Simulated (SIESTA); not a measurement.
Crystal: CuPd.

```xyz
2
Lattice="1.3546 0.7821 4.2190 -1.3546 0.7821 4.2190 0.0000 -1.5641 4.2190" Properties=species:S:1:pos:R:3 pbc="T T T"
Pd    0.0000    0.0000    6.3284
Cu    0.0000    0.0000    0.0000
```

The cell comes from a database or a generator and needn't be the stable form of this composition.

Base run:

| Quantity | Value |
| --- | --- |
| Program | SIESTA 5.4.2 |
| Functional | LDA |
| Potentials or basis | PseudoDojo 0.4 standard (LDA files) |
| Basis | DZP (energy shift 0.003 Ry; two zetas on semicore shells) |
| Grid cutoff | 800 Ry |
| Energy shift | 0.003 Ry |
| k mesh | 11 × 11 × 11 |
| Occupations | fermi-dirac, width 0.05 eV |
| Spin | no spin polarisation |

Its results: band gap on the k mesh none (metal or under the smearing width); pressure -9.3 GPa.

Question: The run is repeated on the same cell with these changes: functional from LDA to PBEsol; potentials or basis from PseudoDojo 0.4 standard (LDA files) to PseudoDojo 0.4 standard (PBEsol files). What comes out?

Answer: Band gap on the k mesh none (metal or under the smearing width); pressure -3.5 GPa.

Caveats: short orbitals over semicore shells can move pressures by several GPa; the basis of atomic orbitals isn't converged, which shifts pressures, moduli and gaps.

Not every run made on this cell is shown here.

Wall-clock times with 2 atoms in the input: LDA band structure, 2.4 min on one thread of Arm Neoverse V2; PBEsol band structure, 6.8 min on one thread of Arm Neoverse N1. Launch command: `siesta CuPd.fdf > CuPd.out 2>&1`. Each time covers all that its run computed. The hosts were shared with other jobs.
